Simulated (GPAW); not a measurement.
# KPbO3 (Pm-3m) in GPAW: further runs

Runs on KPbO3. Level: PBEsol. Tasks: band structure.

All numbers are computed with GPAW 26.7.0; they aren't measurements. Logs are shortened: lines on timing, memory, paths and dates and some standing lists are left out, and cuts for length are marked. The log counts tension as positive stress, the text compression.

### Step 1. Starting point

The structure is cubic, space group Pm-3m (No. 221). The conventional cell has a = 4.361 Å, b = 4.361 Å, c = 4.361 Å, α = 90.00°, β = 90.00°, γ = 90.00°. Around Pb (site symmetry m-3m) lie 6 O at 2.18 Å. Around K (site symmetry m-3m) lie 12 O at 3.08 Å. Around O (site symmetry 4/mmm) lie 2 Pb at 2.18 Å.

The cell comes from a database or a generator and needn't be the stable form of this composition.

### Step 2. Band structure, PBEsol

File run.py:

```python
from ase import Atoms
from ase.dft.bandgap import bandgap
from ase.io import write
from ase.units import GPa
from gpaw import GPAW, PW, setup_paths

setup_paths.insert(0, '.')

atoms = Atoms(['Pb', 'K', 'O', 'O', 'O'],
              cell=[[4.360784, 0.0, 0.0],
                    [0.0, 4.360784, 0.0],
                    [0.0, 0.0, 4.360784]],
              scaled_positions=[[0.5, 0.5, 0.5],
                                [0.0, 0.0, 0.0],
                                [0.0, 0.5, 0.5],
                                [0.5, 0.0, 0.5],
                                [0.5, 0.5, 0.0]],
              pbc=True)

calc = GPAW(mode=PW(800),
            xc='PBEsol',
            kpts={'size': (6, 6, 6), 'gamma': True},
            occupations={'name': 'fermi-dirac', 'width': 0.05},
            nbands=35,
            convergence={'density': 1e-05, 'energy': 1e-05},
            maxiter=150,
            txt='gpaw.txt')
atoms.calc = calc
energy = atoms.get_potential_energy()
forces = atoms.get_forces()
stress = atoms.get_stress()
calc.write('gs.gpw')
write('result.traj', atoms)
print(f'Energy: {energy:.6f} eV')
print('Forces (eV/A):')
print(forces.round(4))
print('Stress (GPa):', (stress / GPa).round(3))
print('Fermi level:', round(calc.get_fermi_level(), 4), 'eV')
print(f'Gap: {bandgap(calc)[0]:.4f} eV, direct: {bandgap(calc, direct=True)[0]:.4f} eV')

path = atoms.cell.bandpath('GXMGRX,MR', npoints=100, eps=1e-4)
bs_calc = calc.fixed_density(kpts=path, symmetry='off', nbands=54,
                             convergence={'bands': 'CBM+6.0', 'eigenstates': 1e-6}, txt='bands.txt')
bs = bs_calc.band_structure()
bs.write('bs.json')
print(f'Gap on the path: {bandgap(bs_calc)[0]:.4f} eV')
```

Potentials or basis: PAW data sets generated in the run's folder for this functional, pw.

Started as:

```console
gpaw-setup -f PBEsol K O Pb
OMP_NUM_THREADS=1 python run.py
```

gpaw.txt:

```text
__  _  _
 | _ |_)|_||  |
 |__||  | ||/\| - 26.7.0

Input parameters:
  mode=PW(ecut=800.0),
  convergence={'density': 1e-05, 'energy': 1e-05},
  kpts=MonkhorstPack(size=(6, 6, 6), gamma=True),
  maxiter=150,
  nbands=35,
  occupations=Occupations(name='fermi-dirac', width=0.05),
  xc=XC(name='PBEsol')

Diagonalizing LCAO Hamiltonian
Converting LCAO to pw mode
    .----------.
   /|          |
  / |          |
 *  |          |
 | O|   Pb     |
 |  .----------.
 | /   OO     /
 |/          /
 K----------*

Atoms  # Å, Bohr magnetons
|   | symbol |        x |        y |        z |    initial magnetic moments |
|---|--------|----------|----------|----------|-----------------------------|
| 0 |     Pb | 2.180392 | 2.180392 | 2.180392 | ( 0.0000,  0.0000,  0.0000) |
| 1 |      K | 0.000000 | 0.000000 | 0.000000 | ( 0.0000,  0.0000,  0.0000) |
| 2 |      O | 0.000000 | 2.180392 | 2.180392 | ( 0.0000,  0.0000,  0.0000) |
| 3 |      O | 2.180392 | 0.000000 | 2.180392 | ( 0.0000,  0.0000,  0.0000) |
| 4 |      O | 2.180392 | 2.180392 | 0.000000 | ( 0.0000,  0.0000,  0.0000) |

Unit cell  # Å
| periodic |        x |        y |        z |  lengths |    angles |
|----------|----------|----------|----------|----------|-----------|
|      yes | 4.360784 | 0.000000 | 0.000000 | 4.360784 | 90.000000 |
|      yes | 0.000000 | 4.360784 | 0.000000 | 4.360784 | 90.000000 |
|      yes | 0.000000 | 0.000000 | 4.360784 | 4.360784 | 90.000000 |

Number of symmetries: 48
Symmetry operations  # r_c * U_cc + t_c -> r_c
|    | kind |            matrix            |
|----|------|------------------------------|
|  0 |  E   |  1, 0, 0,  0, 1, 0,  0, 0, 1 |
|  1 |  σ   |  1, 0, 0,  0, 1, 0,  0, 0,-1 |
|  2 |  σ   |  1, 0, 0,  0, 0, 1,  0, 1, 0 |
|  3 |  C4  |  1, 0, 0,  0, 0, 1,  0,-1, 0 |
|  4 |  C4  |  1, 0, 0,  0, 0,-1,  0, 1, 0 |
|  5 |  σ   |  1, 0, 0,  0, 0,-1,  0,-1, 0 |
|  6 |  σ   |  1, 0, 0,  0,-1, 0,  0, 0, 1 |
|  7 |  C2  |  1, 0, 0,  0,-1, 0,  0, 0,-1 |
|  8 |  σ   |  0, 1, 0,  1, 0, 0,  0, 0, 1 |
|  9 |  C2  |  0, 1, 0,  1, 0, 0,  0, 0,-1 |
| 10 |  C3  |  0, 1, 0,  0, 0, 1,  1, 0, 0 |
| 11 |  S6  |  0, 1, 0,  0, 0, 1, -1, 0, 0 |
| 12 |  S6  |  0, 1, 0,  0, 0,-1,  1, 0, 0 |
| 13 |  C3  |  0, 1, 0,  0, 0,-1, -1, 0, 0 |
| 14 |  C4  |  0, 1, 0, -1, 0, 0,  0, 0, 1 |
| 15 |  S4  |  0, 1, 0, -1, 0, 0,  0, 0,-1 |
| 16 |  C3  |  0, 0, 1,  1, 0, 0,  0, 1, 0 |
| 17 |  S6  |  0, 0, 1,  1, 0, 0,  0,-1, 0 |
| 18 |  σ   |  0, 0, 1,  0, 1, 0,  1, 0, 0 |
| 19 |  C4  |  0, 0, 1,  0, 1, 0, -1, 0, 0 |
| 20 |  C2  |  0, 0, 1,  0,-1, 0,  1, 0, 0 |
| 21 |  S4  |  0, 0, 1,  0,-1, 0, -1, 0, 0 |
| 22 |  S6  |  0, 0, 1, -1, 0, 0,  0, 1, 0 |
| 23 |  C3  |  0, 0, 1, -1, 0, 0,  0,-1, 0 |
| 24 |  S6  |  0, 0,-1,  1, 0, 0,  0, 1, 0 |
| 25 |  C3  |  0, 0,-1,  1, 0, 0,  0,-1, 0 |
| 26 |  C4  |  0, 0,-1,  0, 1, 0,  1, 0, 0 |
| 27 |  σ   |  0, 0,-1,  0, 1, 0, -1, 0, 0 |
| 28 |  S4  |  0, 0,-1,  0,-1, 0,  1, 0, 0 |
| 29 |  C2  |  0, 0,-1,  0,-1, 0, -1, 0, 0 |
| 30 |  C3  |  0, 0,-1, -1, 0, 0,  0, 1, 0 |
| 31 |  S6  |  0, 0,-1, -1, 0, 0,  0,-1, 0 |
| 32 |  C4  |  0,-1, 0,  1, 0, 0,  0, 0, 1 |
| 33 |  S4  |  0,-1, 0,  1, 0, 0,  0, 0,-1 |
| 34 |  S6  |  0,-1, 0,  0, 0, 1,  1, 0, 0 |
| 35 |  C3  |  0,-1, 0,  0, 0, 1, -1, 0, 0 |
| 36 |  C3  |  0,-1, 0,  0, 0,-1,  1, 0, 0 |
| 37 |  S6  |  0,-1, 0,  0, 0,-1, -1, 0, 0 |
| 38 |  σ   |  0,-1, 0, -1, 0, 0,  0, 0, 1 |
| 39 |  C2  |  0,-1, 0, -1, 0, 0,  0, 0,-1 |
| 40 |  σ   | -1, 0, 0,  0, 1, 0,  0, 0, 1 |
| 41 |  C2  | -1, 0, 0,  0, 1, 0,  0, 0,-1 |
| 42 |  C2  | -1, 0, 0,  0, 0, 1,  0, 1, 0 |
| 43 |  S4  | -1, 0, 0,  0, 0, 1,  0,-1, 0 |
[... 101 lines left out ...]
  O:
    name:    Oxygen
    Z:       8.0
    valence: 6
    core:    2
    charge:  0.0  # [|e|]
    compensation charges:
      type: gauss
      rc: 0.21  # [Å]
      lmax: 2
    cutoffs:
      filter: 1.17  # [Å]
      core: 0.83  # [Å]
    projectors
    | kind |    occ | energy [eV] | rcut [Å] |
    |------|--------|-------------|----------|
    |   2s |  2.000 |     -23.808 |    0.688 |
    |   2p |  4.000 |      -8.972 |    0.598 |
    |    s |        |       3.404 |    0.688 |
    |    p |        |      18.239 |    0.598 |
    |    d |        |       0.000 |    0.619 |

    Using partial waves for O as LCAO basis

Reference energy: -589585.320629  # eV

eigensolver:
  PPCG
  Converge bands: occupied
  niter=2

density mixing:
  MSR1-Mixer
  Pratt-step length: 0.05
  Maximum mixing coefficient: 0.75
  Old densities: 10
  SVD Regularization: 0.005
  Good broyden scale: 1.0
  Trust region scale: 1.0
  Backstep threshold: 4.0
  History deletion threshold: 6.0
  Fourier metric: weight=20.0, sigma=0.015

occupation numbers:
  Fermi-Dirac:
    width: 0.0500  # eV

poisson solver:
  ecut: 6400.0  # eV

xc functional:
  name: PBEsol with 2 nearest neighbor stencil

convergence criteria:
- Maximum integral of absolute [dens]ity change: 1e-05 electrons / valence electron
- Maximum [total energy] change in last 3 cyles: 1e-05 eV / valence electron
- Maximum integral of absolute [eigenst]ate change: 4e-08 eV^2 / valence electron
maximum number of iterations: 150

SCF iterations
|iter     | |      energy | eigst |  dens |
|---------|-|-------------|-------|-------|
|iter:   1| |  -28.365214 | +0.27 |       |
|iter:   2| |  -27.662789 | -1.43 | -1.01 |
|iter:   3| |  -25.929277 | -1.18 | -1.07 |
|iter:   4| |  -25.868278 | -2.30 | -1.49 |
|iter:   5| |  -25.870980 | -3.50 | -1.82 |
|iter:   6| |  -25.871082 | -4.75 | -2.73 |
|iter:   7| |  -25.871105c| -5.72 | -3.26 |
|iter:   8| |  -25.871108c| -6.63 | -3.90 |
|iter:   9| |  -25.871111c| -7.81c| -4.51 |
|iter:  10| |  -25.871111c| -8.41c| -5.16c|

Converged in 10 steps
Energy contributions relative to reference atoms: (reference = -589585.320629)

Energy contributions:
  Kinetic:          29.019296
  Coulomb:         -27.168793
  Zero:             -0.327288
  External:          0.000000
  Xc:              -27.369862
  Entropy:          -0.048927
  Spinorbit:         0.000000
  ----------------------------
  Free energy:     -25.895574
  Extrapolated:    -25.871111

dipole moment: (-28.163619, -28.163619, -28.163619)  # |e|*Ang

Fermi level: 2.556
Eigenvalues  # (at kpt = [0.000, 0.000, 0.000])
| band index |      eig [eV] | occ [0-2] |
|------------|---------------|-----------|
|          0 |       -24.487 |     2.000 |
|        ... |               |           |
|         14 |        -1.301 |     2.000 |
|         15 |         0.702 |     2.000 |
|         16 |         2.065 |     2.000 |
|         17 |         2.065 |     2.000 |
|         18 |         2.065 |     2.000 |
|         19 |         2.069 |     2.000 |
[... 8 lines left out ...]
|         28 |        14.156 |     0.000 |
|         29 |        14.156 |     0.000 |
|        ... |               |           |
|         34 |        20.377 |     0.000 |

No gap
No difference between direct/indirect transitions

Forces  # eV/Ang
|        x |        y |        z |
|----------|----------|----------|
|  0.00000 |  0.00000 |  0.00000 |  # Pb   0
| -0.00000 | -0.00000 | -0.00000 |  # K    1
|  0.00000 |  0.00000 |  0.00000 |  # O    2
|  0.00000 |  0.00000 |  0.00000 |  # O    3
| -0.00000 | -0.00000 |  0.00000 |  # O    4

Stress tensor  # eV/Ang^3
|         x |         y |        z |
|-----------|-----------|----------|
|  0.031357 | -0.000000 | 0.000000 |
| -0.000000 |  0.031357 | 0.000000 |
|  0.000000 |  0.000000 | 0.031357 |

# Writing to gs.gpw (mode='')
```

stdout:

```text
Energy: -25.871111 eV
Forces (eV/A):
[[ 0.  0.  0.]
 [-0. -0. -0.]
 [ 0.  0.  0.]
 [ 0.  0.  0.]
 [-0. -0.  0.]]
Stress (GPa): [ 5.024  5.024  5.024  0.     0.    -0.   ]
Fermi level: 2.5556 eV
Gap: 0.0000 eV, direct: 0.0000 eV
Gap on the path: 0.0000 eV
```

It took 4.9 min on 1 thread of Arm Neoverse V1, shared host; peak memory 0.78 GiB.

What came out:

- Free energy: -25.8956 eV
- Pressure: -5.0 GPa
- Band gap along the path: none (metal or under the smearing width)

Levels at the corners of the path, in eV from the Fermi level:
```csv
point,band 18,band 19,band 20,band 21,band 22
Γ,-0.49,-0.49,-0.49,-0.49,-0.49
X,-0.57,-0.57,-0.55,-0.55,3.03
M,-0.67,-0.67,-0.05,0.20,4.78
Γ,-0.49,-0.49,-0.49,-0.49,-0.49
R,-0.05,0.22,0.22,0.22,6.27
X,-0.57,-0.57,-0.55,-0.55,3.03
M,-0.67,-0.67,-0.05,0.20,4.78
R,-0.05,0.22,0.22,0.22,6.27
```

Caveat: spin-orbit coupling is left out, which moves the levels of the heavy elements; an odd number of electrons without spin polarisation forces a metal; a magnetic or distorted state may lie lower.

### Step 3. Band structure, PBEsol, spin-orbit coupling, no magnetisation

Changes to run.py since step 2:

```diff
@@ -1 +1,2 @@
+import numpy as np
 from ase import Atoms
@@ -5,2 +6,3 @@
 from gpaw import GPAW, PW, setup_paths
+from gpaw.spinorbit import soc_eigenstates
 
@@ -46 +48,7 @@
 print(f'Gap on the path: {bandgap(bs_calc)[0]:.4f} eV')
+
+soc = soc_eigenstates(bs_calc, theta=90, phi=45)
+np.savetxt('soc_bands.dat', soc.eigenvalues(), fmt='%.4f')
+mesh = soc_eigenstates('gs.gpw', theta=90, phi=45)
+np.savetxt('soc_mesh.dat', mesh.eigenvalues(), fmt='%.4f')
+print('Fermi level with spin-orbit coupling:', round(mesh.fermi_level, 4), 'eV')
```

Potentials or basis: PAW data sets generated in the run's folder for this functional, pw.

Started as:

```console
gpaw-setup -f PBEsol K O Pb
OMP_NUM_THREADS=1 python run.py
```

Run time: 4.8 min. Hardware: 1 thread of Arm Neoverse V1, shared host; peak memory 0.89 GiB.

Results (log left out):

| Quantity | Value |
| --- | --- |
| Free energy | -25.8956 eV |
| Pressure | -5.0 GPa |
| Band gap along the path | none (metal or under the smearing width) |

Levels at the corners of the path, in eV from the Fermi level:
| point | band 39 | band 40 | band 41 | band 42 | band 43 | band 44 |
| --- | --- | --- | --- | --- | --- | --- |
| Γ | -0.48 | -0.48 | -0.47 | -0.47 | -0.47 | -0.47 |
| X | -0.56 | -0.56 | -0.53 | -0.53 | 3.03 | 3.03 |
| M | -0.04 | -0.04 | 0.20 | 0.20 | 4.78 | 4.78 |
| Γ | -0.48 | -0.48 | -0.47 | -0.47 | -0.47 | -0.47 |
| R | 0.23 | 0.23 | 0.23 | 0.23 | 4.81 | 4.82 |
| X | -0.56 | -0.56 | -0.53 | -0.53 | 3.03 | 3.03 |
| M | -0.04 | -0.04 | 0.20 | 0.20 | 4.78 | 4.78 |
| R | 0.23 | 0.23 | 0.23 | 0.23 | 4.81 | 4.82 |

Caveat: spin-orbit coupling was added after a scalar SCF, so levels and gaps hold it while energy, forces, pressure and moments don't; this program's spin-orbit splittings come out too wide for heavy elements.
